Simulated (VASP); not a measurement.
Set up this calculation in VASP 6.6.1, as the native input.

```
Task                   : band structure
Functional             : RPBE
Potentials or basis    : VASP PAW PBE potentials, release 64 (Te, In_d)
Cutoff                 : 520 eV
k mesh                 : 8 × 8 × 8
Occupations            : fermi-dirac, width 0.05 eV
Spin                   : no spin polarisation
Further INCAR settings : ALGO = Normal; EDIFF = 1e-06
```

Crystal: InTe.

```xyz
2
Lattice="0.0000 3.0800 3.0800 3.0800 0.0000 3.0800 3.0800 3.0800 0.0000" Properties=species:S:1:pos:R:3 pbc="T T T"
Te    3.0800    3.0800    3.0800
In    0.0000    0.0000    0.0000
```

One way to write it, as run:

POSCAR

```
InTe
1.0
    0.0000000000      3.0800000000      3.0800000000
    3.0800000000      0.0000000000      3.0800000000
    3.0800000000      3.0800000000      0.0000000000
Te In
1 1
Direct
    0.5000000000      0.5000000000      0.5000000000
    0.0000000000      0.0000000000      0.0000000000
```

INCAR.step1

```
PREC = Accurate ; ENCUT = 520
EDIFF = 1E-6 ; ISMEAR = -1
SIGMA = 0.05 ; LREAL = False
LASPH = True ; NELM = 100
ALGO = Normal ; ISIF = 2
LWAVE = False ; LCHARG = True
GGA = RP
```

KPOINTS.step1

```
Automatic mesh
0
Gamma
  8 8 8
```

INCAR.step2

```
PREC = Accurate ; ENCUT = 520
EDIFF = 1E-6 ; ISMEAR = 0
SIGMA = 0.05 ; LREAL = False
LASPH = True ; NELM = 100
ALGO = Normal ; ISIF = 2
LWAVE = False ; LCHARG = False
GGA = RP ; ICHARG = 11
```

KPOINTS.step2

```
path GXWKGLUWLK,UX
20
line-mode
reciprocal
 0.0000000000  0.0000000000  0.0000000000  G
 0.5000000000  0.0000000000  0.5000000000  X

 0.5000000000  0.0000000000  0.5000000000  X
 0.5000000000  0.2500000000  0.7500000000  W

 0.5000000000  0.2500000000  0.7500000000  W
 0.3750000000  0.3750000000  0.7500000000  K

 0.3750000000  0.3750000000  0.7500000000  K
 0.0000000000  0.0000000000  0.0000000000  G

 0.0000000000  0.0000000000  0.0000000000  G
 0.5000000000  0.5000000000  0.5000000000  L

 0.5000000000  0.5000000000  0.5000000000  L
 0.6250000000  0.2500000000  0.6250000000  U

 0.6250000000  0.2500000000  0.6250000000  U
 0.5000000000  0.2500000000  0.7500000000  W

 0.5000000000  0.2500000000  0.7500000000  W
 0.5000000000  0.5000000000  0.5000000000  L

 0.5000000000  0.5000000000  0.5000000000  L
 0.3750000000  0.3750000000  0.7500000000  K

 0.6250000000  0.2500000000  0.6250000000  U
 0.5000000000  0.0000000000  0.5000000000  X
```

Potentials or basis: VASP PAW PBE potentials, release 64 (Te, In_d).

Launch:

```bash
$ cat potpaw_PBE.64/Te/POTCAR potpaw_PBE.64/In_d/POTCAR > POTCAR
$ cp INCAR.step1 INCAR
$ cp KPOINTS.step1 KPOINTS
$ mpirun -np 1 vasp_std > vasp.out
$ cp INCAR.step2 INCAR
$ cp KPOINTS.step2 KPOINTS
$ mpirun -np 1 vasp_std > vasp.out
```

Results of the run:

| Quantity | Value |
| --- | --- |
| Band gap along the path | none (metal or under the smearing width) |

Caveat: the log is that of the step along the path at fixed density, whose energy, stress, charges and moments have no meaning; spin-orbit coupling is left out, which moves the levels of the heavy elements.

Run time: 88 s on 1 thread of Intel(R) Xeon(R) Platinum 8259CL CPU @ 2.50GHz (Skylake/Cascade Lake), with other jobs on the host, peak memory 0.31 GiB.
